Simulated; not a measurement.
# MnPt3 (Pm-3m): reference runs, part 2 of 2

### 3 Single point, PBE, collinear spin, ferromagnetic start (atoms moved at random, drawn with an rms of 0.05 Å)

File input.yaml:

```yaml
crystal:
  lattice:
    - [3.9, 0.0, 0.0]
    - [0.0, 3.9, 0.0]
    - [0.0, 0.0, 3.9]
  atoms:
    - { symbol: Pt, position: [0.505081, 0.493453, 0.003496] }
    - { symbol: Pt, position: [0.503409, -0.014659, 0.503846] }
    - { symbol: Pt, position: [-0.005926, 0.501385, 0.507879] }
    - { symbol: Mn, position: [-0.000666, -0.005411, 0.012076], spin: 4.0 }
kpoints:
  mp_grid: { grid: [7, 7, 7] }
scf:
  occupations: { method: fermi_dirac, width: 0.05 }
hamiltonian:
  xc: pbe
  pseudopotentials: { kind: all_electron, lapw: { basis_error: 0.001 } }
magnetization:
  spin_polarized: true
output:
  forces: true
  stress: true
  eigenvalues: true
  populations: true
```

Potentials or basis: all-electron LAPW, scalar-relativistic.

Launch:

```
$ dft run input.yaml --threads 4 --pin off --max-ram 12288MiB --backend cpu --events-out ev --progress --plain --runs-dir out
```

Standard output:

```text
Warning: RAYON_NUM_THREADS=4 ignored (pool sized by the plan → 4); use --threads N
Pt: projections on atomic orbitals take those of the free atom 1s2 2s2 2p6 3s2 3p6 3d10 4s2 4p6 4d10 4f14 5s2 5p6 5d9 6s1, of charge +0.00 (hamiltonian.pseudopotentials.projection_atoms)
Mn: projections on atomic orbitals take those of the free atom 1s2 2s2 2p6 3s2 3p6 3d5 4s2, of charge +0.00 (hamiltonian.pseudopotentials.projection_atoms)
LAPW: plane waves up to 8.738 Å⁻¹, error target 1.0e-3 eV per atom; small_component_spin mean_spin; Mn in spheres of 1.344 Å, 15 of its electrons in bands, Dirac shells []; Pt in spheres of 1.344 Å, 42 of its electrons in bands, Dirac shells [] (how accurate: hamiltonian.pseudopotentials.lapw.basis_error, Limitations)
[... 77 lines left out ...]
  k-point 1 ↑: bands = ["-277.5485", "-277.5479", "-277.5474", "-277.5468", "-277.5447", "-277.5441", "-277.5127", "-277.5123", "-277.5088", "-277.5038", "-277.5032", "-277.5001", "-277.4893", "-277.4879", "-277.4855", "-72.7967", "-72.7626", "-72.7618", "-55.3051", "-41.2938", "-41.2930", "-41.2899", "-41.2875", "-41.2856", "-41.2830", "-41.2614", "-41.2608", "-41.2602", "-41.2594", "-41.2574", "-41.2569", "-41.2404", "-41.2391", "-41.2369", "-41.2363", "-41.2362", "-41.2357", "-41.2356", "-41.2324", "-41.2323", "-27.1981", "-27.1890", "-27.1838", "-26.9647", "-26.9616", "-26.9550", "-26.8763", "-26.8657", "-26.8653", "-24.0419", "-24.0413", "-24.0404", "16.2055", "18.8852", "19.4099", "19.5446", "19.6306", "19.6866", "19.7000", "22.2041", "22.4553", "22.4699", "23.9259", "24.1384", "24.7323", "24.7351", "25.0471", "25.1922", "25.4987", "25.5672", "25.6237", "25.6309", "26.2612", "26.3343", "28.7611", "28.7753", "33.9302", "34.2694", "36.5252", "36.7776", "36.7926", "37.1730", "37.3006", "38.0368", "38.0663", "41.5294", "44.7612"]
  k-point 2 ↑: bands = ["-277.5485", "-277.5479", "-277.5474", "-277.5468", "-277.5447", "-277.5441", "-277.5127", "-277.5123", "-277.5088", "-277.5038", "-277.5032", "-277.5001", "-277.4893", "-277.4879", "-277.4855", "-72.7927", "-72.7659", "-72.7625", "-55.3051", "-41.2938", "-41.2930", "-41.2898", "-41.2874", "-41.2856", "-41.2831", "-41.2614", "-41.2608", "-41.2602", "-41.2594", "-41.2575", "-41.2569", "-41.2404", "-41.2391", "-41.2368", "-41.2363", "-41.2362", "-41.2357", "-41.2357", "-41.2324", "-41.2323", "-27.1763", "-27.1653", "-27.1386", "-26.9757", "-26.9707", "-26.9545", "-26.9224", "-26.8800", "-26.8795", "-24.0450", "-24.0425", "-24.0416", "16.9525", "19.2829", "19.5825", "19.8949", "20.0980", "20.1460", "20.1645", "21.8233", "22.7262", "22.7400", "23.3337", "23.4023", "23.5712", "24.2842", "24.3153", "24.5043", "24.6758", "24.8985", "24.9081", "25.2109", "25.4981", "26.2666", "30.6454", "30.6586", "33.5876", "33.7165", "35.9511", "35.9565", "36.5212", "37.5374", "39.3499", "39.3789", "39.4124", "42.3410", "44.0202"]
  k-point 171 ↓: bands = ["-277.5320", "-277.5312", "-277.5309", "-277.5302", "-277.5282", "-277.5274", "-277.4932", "-277.4928", "-277.4893", "-277.4890", "-277.4883", "-277.4852", "-277.4793", "-277.4779", "-277.4755", "-72.6751", "-72.6641", "-72.6532", "-51.2033", "-41.2645", "-41.2631", "-41.2618", "-41.2609", "-41.2601", "-41.2578", "-41.2404", "-41.2396", "-41.2385", "-41.2381", "-41.2361", "-41.2354", "-41.2227", "-41.2212", "-41.2187", "-41.2112", "-41.2111", "-41.2106", "-41.2105", "-41.2071", "-41.2071", "-27.0674", "-26.9718", "-26.9405", "-26.9023", "-26.8941", "-26.8052", "-26.7773", "-26.7728", "-26.7501", "-20.0291", "-20.0260", "-20.0256", "18.3961", "19.7538", "20.2955", "20.5882", "20.8001", "21.0124", "21.5909", "21.8968", "21.9926", "22.1109", "23.0506", "23.3648", "23.6724", "24.0453", "24.4520", "24.6051", "25.7461", "26.8080", "27.0993", "27.3805", "27.4631", "27.8985", "31.4460", "31.8473", "32.5459", "33.0530", "37.3591", "37.4511", "38.4844", "38.8738", "39.5382", "40.1590", "42.2751", "42.3813", "43.4587"]
--- Löwdin populations: 4 sites ---
  site symbol       q [e]    m [muB]
     0     Pt     77.9758     0.1399
     1     Pt     77.9750     0.1397
     2     Pt     77.9749     0.1395
     3     Mn     24.4445     3.8811
  spilling = 0.002432 (of n_electrons = 259.000000)
```

populations.tsv:

```text
# site	symbol	l	j	q_up	q_dn
# orbitals = lowdin
# n_electrons = 259.000000
# spilling = 0.002432
# projection_atom_Pt: 1s2 2s2 2p6 3s2 3p6 3d10 4s2 4p6 4d10 4f14 5s2 5p6 5d9 6s1
# projection_atom_Mn: 1s2 2s2 2p6 3s2 3p6 3d5 4s2
0	Pt	0_1S	-	1.000000	1.000000
0	Pt	0_2S	-	0.999996	0.999996
0	Pt	0_3S	-	0.999946	0.999946
0	Pt	0_4S	-	0.999470	0.999462
0	Pt	0_5S	-	0.992293	0.992160
0	Pt	0_6S	-	0.495680	0.529085
0	Pt	1_2P	-	3.000000	3.000000
0	Pt	1_3P	-	3.000000	3.000000
0	Pt	1_4P	-	2.999989	2.999988
0	Pt	1_5P	-	2.998810	2.998669
0	Pt	2_3D	-	5.000000	5.000000
0	Pt	2_4D	-	4.999996	4.999995
0	Pt	2_5D	-	4.571684	4.398650
0	Pt	3_4F	-	6.999997	6.999994
1	Pt	0_1S	-	1.000000	1.000000
1	Pt	0_2S	-	0.999996	0.999996
1	Pt	0_3S	-	0.999946	0.999945
1	Pt	0_4S	-	0.999468	0.999461
1	Pt	0_5S	-	0.992275	0.992142
1	Pt	0_6S	-	0.495710	0.529073
1	Pt	1_2P	-	3.000000	3.000000
1	Pt	1_3P	-	3.000000	3.000000
[... 9 lines left out ...]
2	Pt	0_4S	-	0.999468	0.999460
2	Pt	0_5S	-	0.992271	0.992138
2	Pt	0_6S	-	0.495728	0.529132
2	Pt	1_2P	-	3.000000	3.000000
2	Pt	1_3P	-	3.000000	3.000000
2	Pt	1_4P	-	2.999989	2.999988
2	Pt	1_5P	-	2.998801	2.998660
2	Pt	2_3D	-	5.000000	5.000000
2	Pt	2_4D	-	4.999996	4.999994
2	Pt	2_5D	-	4.571015	4.398433
2	Pt	3_4F	-	6.999997	6.999994
3	Mn	0_1S	-	0.999995	0.999996
3	Mn	0_2S	-	0.999749	0.999786
3	Mn	0_3S	-	0.993396	0.994518
3	Mn	0_4S	-	0.420424	0.445491
3	Mn	1_2P	-	2.999997	2.999997
3	Mn	1_3P	-	2.999534	2.999299
3	Mn	2_3D	-	4.749723	0.842590
```

Wall time 5.3 min (4 threads of Intel Xeon Platinum 8375C at 2.90GHz (Ice Lake), shared host); peak memory 3.5 GiB.

What came out:

```
Free energy            : -1534401.4747 eV
Pressure               : 5.1 GPa
Largest force          : 0.852 eV/Å
Band gap on the k mesh : none (metal or under the smearing width)
Net moment             : 4.23 μB per cell
Absolute moment        : 4.48 μB per cell
Site moments           : Pt +0.15; Mn +3.82 μB
```

Forces on the atoms (eV/Å):
```
Pt  -0.408 -0.239  0.148
Pt  -0.345  0.741  0.094
Pt   0.626 -0.573 -0.074
Mn   0.127  0.071 -0.168
```

The run has no spin-orbit coupling, so splittings on Pt are missing.
